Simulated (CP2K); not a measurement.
# BiTeBr (P3m1) in CP2K: further runs

The runs below take BiTeBr through band structure, with PBE, LDA, PBEsol, r2SCAN, TB-mBJ.

Program: CP2K 2026.2. These are calculated values, not measurements. Logs are shortened: lines on timing, memory, paths and dates and some standing lists are left out, and cuts for length are marked.

**What was measured.**

From “Strongly spin-orbit coupled two-dimensional electron gas emerging near the surface of polar semiconductors”, 2012, arxiv:1212.1552, for a bulk crystal of BiTeBr: band gap 0.6 eV (optical).

The runs below are set against these values where they give the same quantity.

**1. Starting point**

The structure is trigonal, space group P3m1 (No. 156). Conventional cell: a = 4.310 Å, b = 4.310 Å, c = 6.808 Å, α = 90.00°, β = 90.00°, γ = 120.00°. Bi (site symmetry 3m) is surrounded by 3 Te at 3.03 Å and 3 Br at 3.11 Å. Around Te (site symmetry 3m) lie 3 Bi at 3.03 Å. Br (site symmetry 3m) has 3 Bi at 3.11 Å as nearest neighbours.

The cell is a database's computed one.

**2. Band structure, PBE**

bitebr_bands.inp reads:

```
&GLOBAL
  PROJECT bitebr_bands
  RUN_TYPE ENERGY_FORCE
  PRINT_LEVEL LOW
&END GLOBAL
&FORCE_EVAL
  METHOD QS
  STRESS_TENSOR ANALYTICAL
  &DFT
    BASIS_SET_FILE_NAME BASIS_MOLOPT_UZH
    POTENTIAL_FILE_NAME POTENTIAL_UZH
    &MGRID
      CUTOFF 450
      REL_CUTOFF 60
      NGRIDS 4
    &END MGRID
    &QS
      METHOD GPW
      EPS_DEFAULT 1.0E-9
    &END QS
    &KPOINTS
      SCHEME MONKHORST-PACK 7 7 4
      GAMMA_CENTERED T
      SYMMETRY T
      SYMMETRY_BACKEND SPGLIB
    &END KPOINTS
    &SCF
      SCF_GUESS ATOMIC
      EPS_SCF 1.0E-6
      MAX_SCF 100
      ADDED_MOS 12
      CHOLESKY OFF
      EPS_EIGVAL 1.0E-7
      &DIAGONALIZATION ON
        ALGORITHM STANDARD
      &END DIAGONALIZATION
      &MIXING ON
        METHOD BROYDEN_MIXING
        ALPHA 0.4
        BETA 1.5
        NBUFFER 8
      &END MIXING
      &SMEAR ON
        METHOD FERMI_DIRAC
        ELECTRONIC_TEMPERATURE [K] 300.557
      &END SMEAR
    &END SCF
    &XC
      &XC_FUNCTIONAL
        &GGA_X_PBE
        &END GGA_X_PBE
        &GGA_C_PBE
        &END GGA_C_PBE
      &END XC_FUNCTIONAL
    &END XC
    &PRINT
      &KPOINTS ON
      &END KPOINTS
      &MULLIKEN ON
      &END MULLIKEN
      &MO ON
        ENERGIES T
        OCCUPATION_NUMBERS T
        &EACH
          QS_SCF 0
        &END EACH
        ADD_LAST NUMERIC
      &END MO
      &BAND_STRUCTURE
        FILE_NAME bands.bs
        ADDED_MOS 4
        &KPOINT_SET
          UNITS B_VECTOR
          NPOINTS 8
          SPECIAL_POINT GAMMA 0.00000000 0.00000000 0.00000000
          SPECIAL_POINT M 0.50000000 0.00000000 0.00000000
          SPECIAL_POINT K 0.33333333 0.33333333 0.00000000
          SPECIAL_POINT GAMMA 0.00000000 0.00000000 0.00000000
          SPECIAL_POINT A 0.00000000 0.00000000 0.50000000
          SPECIAL_POINT L 0.50000000 0.00000000 0.50000000
          SPECIAL_POINT H 0.33333333 0.33333333 0.50000000
          SPECIAL_POINT A 0.00000000 0.00000000 0.50000000
        &END KPOINT_SET
        &KPOINT_SET
          UNITS B_VECTOR
          NPOINTS 8
          SPECIAL_POINT L 0.50000000 0.00000000 0.50000000
          SPECIAL_POINT M 0.50000000 0.00000000 0.00000000
        &END KPOINT_SET
        &KPOINT_SET
          UNITS B_VECTOR
          NPOINTS 8
          SPECIAL_POINT K 0.33333333 0.33333333 0.00000000
          SPECIAL_POINT H 0.33333333 0.33333333 0.50000000
        &END KPOINT_SET
      &END BAND_STRUCTURE
    &END PRINT
  &END DFT
  &SUBSYS
    &CELL
      A 4.3096251506 0.0000000000 0.0000000000
      B -2.1548125753 3.7322448612 0.0000000000
      C 0.0000000000 0.0000000000 6.8077732200
      PERIODIC XYZ
    &END CELL
    &COORD
      SCALED
      Bi  0.0000000000 0.0000000000 0.0061479500
      Te  0.3333333333 0.6666666667 0.2609319900
      Br  0.6666666667 0.3333333333 0.7329200600
    &END COORD
    &KIND Bi
      BASIS_SET TZVP-MOLOPT-PBE-GTH-q5
      POTENTIAL GTH-PBE-q5
    &END KIND
    &KIND Te
      BASIS_SET TZVP-MOLOPT-PBE-GTH-q6
      POTENTIAL GTH-PBE-q6
    &END KIND
    &KIND Br
      BASIS_SET TZVP-MOLOPT-PBE-GTH-q7
      POTENTIAL GTH-PBE-q7
    &END KIND
    &PRINT
      &ATOMIC_COORDINATES ON
      &END ATOMIC_COORDINATES
      &CELL ON
      &END CELL
    &END PRINT
  &END SUBSYS
  &PRINT
    &FORCES ON
    &END FORCES
    &STRESS_TENSOR ON
    &END STRESS_TENSOR
  &END PRINT
&END FORCE_EVAL
```

Potentials or basis: POTENTIAL_UZH Bi GTH-PBE-q5, Te GTH-PBE-q6, Br GTH-PBE-q7; TZVP-MOLOPT-PBE-GTH basis.

Started as:

```sh
OMP_NUM_THREADS=1 cp2k.psmp -i bitebr_bands.inp -o bitebr_bands.out
```

bitebr_bands.out:

```text

 CP2K| version string:                                       CP2K version 2026.2
 CP2K| Input file name                                          bitebr_bands.inp

 GLOBAL| Force Environment number                                              1
 GLOBAL| Basis set file name                                    BASIS_MOLOPT_UZH
 GLOBAL| Potential file name                                       POTENTIAL_UZH
 GLOBAL| MM Potential file name                                     MM_POTENTIAL
 GLOBAL| Coordinate file name                                      __STD_INPUT__
 GLOBAL| Method name                                                        CP2K
 GLOBAL| Project name                                               bitebr_bands
 GLOBAL| Run type                                                   ENERGY_FORCE
 GLOBAL| FFT library                                                       FFTW3
 GLOBAL| Diagonalization library                                       ScaLAPACK
 GLOBAL| Cholesky decomposition library                                ScaLAPACK
 GLOBAL| DGEMM library                                                      BLAS
 GLOBAL| Direct generalized diagonalization requested                          F
 GLOBAL| Matrix multiplication library                                 ScaLAPACK
 GLOBAL| Global print level                                                  LOW
 GLOBAL| Total number of message passing processes                             1
 GLOBAL| Number of threads for this process                                    1
 GLOBAL| CPU model name                                                  UNKNOWN

 CELL| Volume [angstrom^3]:                                           109.500148
 CELL| Vector a [angstrom]:       4.310     0.000     0.000   |a| =     4.309625
 CELL| Vector b [angstrom]:      -2.155     3.732     0.000   |b| =     4.309625
 CELL| Vector c [angstrom]:       0.000     0.000     6.808   |c| =     6.807773
 CELL| Angle (b,c), alpha [degree]:                                    90.000000
 CELL| Angle (a,c), beta  [degree]:                                    90.000000
 CELL| Angle (a,b), gamma [degree]:                                   120.000000
 CELL| Numerically orthorhombic:                                              NO
 CELL| Periodicity                                                           XYZ

 CELL_REF| Volume [angstrom^3]:                                       109.500148
 CELL_REF| Vector a [angstrom     4.310     0.000     0.000   |a| =     4.309625
 CELL_REF| Vector b [angstrom    -2.155     3.732     0.000   |b| =     4.309625
 CELL_REF| Vector c [angstrom     0.000     0.000     6.808   |c| =     6.807773
 CELL_REF| Angle (b,c), alpha [degree]:                                90.000000
 CELL_REF| Angle (a,c), beta  [degree]:                                90.000000
 CELL_REF| Angle (a,b), gamma [degree]:                               120.000000
 CELL_REF| Numerically orthorhombic:                                          NO
 CELL_REF| Periodicity                                                       XYZ

[... 8 lines left out ...]
 TOTAL NUMBERS AND MAXIMUM NUMBERS

  Total number of            - Atomic kinds:                                   3
                             - Atoms:                                          3
                             - Shell sets:                                     3
[... 130 lines left out ...]

  Total energy:                                               -27.12035958218122
  Total energy (extrapolated to T->0):                        -27.12035958218116

 MO| EIGENVALUES AND OCCUPATION NUMBERS FOR K POINT 1
 MO|
 MO|  Index      Eigenvalue [a.u.]        Eigenvalue [eV]             Occupation
 MO|      1              -0.431324             -11.736911               2.000000
 MO|      2              -0.310328              -8.444463               2.000000
 MO|      3              -0.270140              -7.350888               2.000000
 MO|      4              -0.063997              -1.741441               2.000000
 MO|      5              -0.036252              -0.986480               2.000000
 MO|      6              -0.018980              -0.516476               2.000000
[... 377 lines left out ...]
 MO|     20               0.580210              15.788318               0.000000
 MO|     21               0.634179              17.256897               0.000000
 MO| Sum:                                                              18.000000
 MO| E(Fermi):            0.103004 a.u.          2.802893 eV
 MO| Band gap:            0.116085 a.u.          3.158843 eV

 [... the levels of further k-points ...]

 !-----------------------------------------------------------------------------!
                     Mulliken Population Analysis

 #  Atom  Element  Kind  Atomic population                           Net charge
       1     Bi       1          4.500332                              0.499668
       2     Te       2          6.147898                             -0.147898
       3     Br       3          7.351771                             -0.351771
 # Total charge                             18.000000                  0.000000

 !-----------------------------------------------------------------------------!

 KPOINTS| Band Structure Calculation
 KPOINTS| Number of k-point sets                                               3
 KPOINTS| Number of added MOs/bands                                            4
 KPOINTS| Number of k-points in set    1                                      57
 KPOINTS| In units of b-vector [2pi/Bohr]
 KPOINTS| Special point     1       GAMMA     0.000000     0.000000     0.000000
 KPOINTS| Special point     2           M     0.500000     0.000000     0.000000
 KPOINTS| Special point     3           K     0.333333     0.333333     0.000000
 KPOINTS| Special point     4       GAMMA     0.000000     0.000000     0.000000
 KPOINTS| Special point     5           A     0.000000     0.000000     0.500000
 KPOINTS| Special point     6           L     0.500000     0.000000     0.500000
 KPOINTS| Special point     7           H     0.333333     0.333333     0.500000
 KPOINTS| Special point     8           A     0.000000     0.000000     0.500000
 KPOINTS| Number of k-points in set    2                                       9
 KPOINTS| In units of b-vector [2pi/Bohr]
 KPOINTS| Special point     1           L     0.500000     0.000000     0.500000
 KPOINTS| Special point     2           M     0.500000     0.000000     0.000000
 KPOINTS| Number of k-points in set    3                                       9
 KPOINTS| In units of b-vector [2pi/Bohr]
 KPOINTS| Special point     1           K     0.333333     0.333333     0.000000
 KPOINTS| Special point     2           H     0.333333     0.333333     0.500000

 ENERGY| Total FORCE_EVAL ( QS ) energy [hartree]            -27.120358118754528

 FORCES| Atomic forces [hartree/bohr]
 FORCES|   Atom     x               y               z               |f|
 FORCES|      1  1.58079228E-09 -9.41190784E-08 -3.41214119E-03   3.41214119E-03
 FORCES|      2 -6.04492543E-10  9.79089630E-08  6.08121829E-03   6.08121829E-03
 FORCES|      3 -1.11269505E-09 -3.71116277E-09 -2.67006626E-03   2.67006626E-03
 FORCES| Sum    -1.36395313E-10  7.87218650E-11 -9.89169814E-07
 FORCES| Total atomic force                                       9.89169827E-07

 STRESS| Analytical stress tensor [bar]
 STRESS|                        x                   y                   z
 STRESS|      x        1.37297090670E+04   4.62874509403E-04   9.22748959325E-04
 STRESS|      y        4.62874509403E-04   1.37299105028E+04  -3.45928864751E-01
 STRESS|      z        9.22748959325E-04  -3.45928864751E-01   1.34695719676E+04
 STRESS| 1/3 Trace                                             1.36430638458E+04
 STRESS| Determinant                                           2.53911771638E+12

 STRESS| Eigenvectors and eigenvalues of the analytical stress tensor [bar]
 STRESS|                        1                   2                   3
 STRESS| Eigenvalues   1.34695715080E+04   1.37297090660E+04   1.37299109635E+04
 STRESS|      x          -0.000003549519      0.999997385831      0.002286551533
 STRESS|      y           0.001328761991     -0.002286544798      0.999996503046
 STRESS|      z           0.999999117189      0.000006587789     -0.001328750401
```

Wall time 20 s (1 thread of Arm Neoverse V1, shared host); peak memory 0.37 GiB.

What came out:

* Free energy: -737.9825 eV
* Pressure: 1.4 GPa
* Largest force: 0.313 eV/Å
* Band gap on the k mesh: 1.28 eV, direct
* Band gap along the path: 1.23 eV, indirect (least direct gap 1.28 eV)
* Mulliken charges: Bi +0.50; Te -0.15; Br -0.35 e

Forces in eV/Å, atoms in the order of the input:
```
Bi   0.000  0.000 -0.175
Te   0.000  0.000  0.313
Br   0.000  0.000 -0.137
```

Levels at the corners of the path, in eV from the valence-band top:
```
point  band 6  band 7  band 8  band 9  band 10  band 11  band 12  band 13
    Γ   -1.81   -0.75   -0.65   -0.65     1.64     2.45     2.45     6.94
    M   -2.77   -1.98   -1.04   -0.65     2.00     3.09     4.04     5.97
    K   -3.20   -2.11   -1.71   -1.05     3.34     4.01     4.02     8.06
    Γ   -1.81   -0.75   -0.65   -0.65     1.64     2.45     2.45     6.94
    A   -1.82   -0.58   -0.58   -0.04     1.23     2.26     2.26     7.49
    L   -2.62   -1.52   -1.33   -1.14     2.64     2.98     3.51     6.62
    H   -3.49   -1.32   -0.88   -0.48     2.30     3.17     3.60     8.57
    A   -1.82   -0.58   -0.58   -0.04     1.23     2.26     2.26     7.49
    L   -2.62   -1.52   -1.33   -1.14     2.64     2.98     3.51     6.62
    M   -2.77   -1.98   -1.04   -0.65     2.00     3.09     4.04     5.97
    K   -3.20   -2.11   -1.71   -1.05     3.34     4.01     4.02     8.06
    H   -3.49   -1.32   -0.88   -0.48     2.30     3.17     3.60     8.57
```

Caveat: Mulliken charges move with the basis; spin-orbit coupling is left out, which as a rule narrows the gap of such compounds by several tenths of an eV; this functional lacks dispersion, which binds the layers, so the pressure and a relaxed spacing across them are unreliable; the basis of atomic orbitals isn't converged, which shifts pressures, moduli and gaps.

[end of part 1 of 3]
